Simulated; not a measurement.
The system is EuN.

```
CELL_PARAMETERS angstrom
0.00000 2.50700 2.50700
2.50700 0.00000 2.50700
2.50700 2.50700 0.00000
ATOMIC_POSITIONS crystal
Eu 0.00000 0.00000 0.00000
N 0.50000 0.50000 0.50000
```

| Property | Result |
| --- | --- |
| Program | unnamed code |
| Task | single point |
| Functional | PBE |
| Potentials or basis | built-in PAW |
| Cutoff | 420 eV (not typed: the program's choice for these potentials) |
| k mesh | 9 × 9 × 9 |
| Occupations | fermi-dirac, width 0.05 eV |
| Spin | collinear spin, ferromagnetic start |
| Starting moments | [7.0, 0.0] μB |

On this cell: pressure 2.0 GPa; largest force zero by symmetry; net moment 6.00 μB per cell; site moments Eu +6.15; N -0.39 μB; band gap on the k mesh none (metal or under the smearing width).

The same run follows on a disturbed copy (atoms moved at random, drawn with an rms of 0.05 Å):

```
CELL_PARAMETERS angstrom
0.00000 2.50700 2.50700
2.50700 0.00000 2.50700
2.50700 2.50700 0.00000
ATOMIC_POSITIONS crystal
Eu 0.98811 0.99377 0.02302
N 0.48973 0.49527 0.51661
```

Question: What changes?

Answer: The energy (extrapolated to zero smearing) moves by +0.1 meV/atom; pressure 2.0 GPa; largest force 0.030 eV/Å; net moment 6.00 μB per cell; site moments Eu +6.14; N -0.39 μB; band gap on the k mesh none (metal or under the smearing width).

Forces on the atoms (eV/Å):
```
Eu  -0.019 -0.019  0.012
N    0.019  0.019 -0.012
```

Caveats: spin-orbit coupling is left out, which moves the levels of the heavy elements; a cell with one magnetic atom can't hold antiferromagnetic order, which such compounds often take; without U or exact exchange the f levels are misplaced, which can close gaps and shift moments and volumes.

Run times: of two timed runs behind this (PBE single point; inputs of 2 atoms), the shorter needed 2.9 s of wall time and the longer 43 s, on 2 threads of Arm Neoverse V1. Launch command: `dft run input.yaml --threads 2 --pin off --max-ram 5120MiB --backend cpu --events-out ev --progress --plain --runs-dir out`. The hosts were shared with other jobs. The program was a development build.
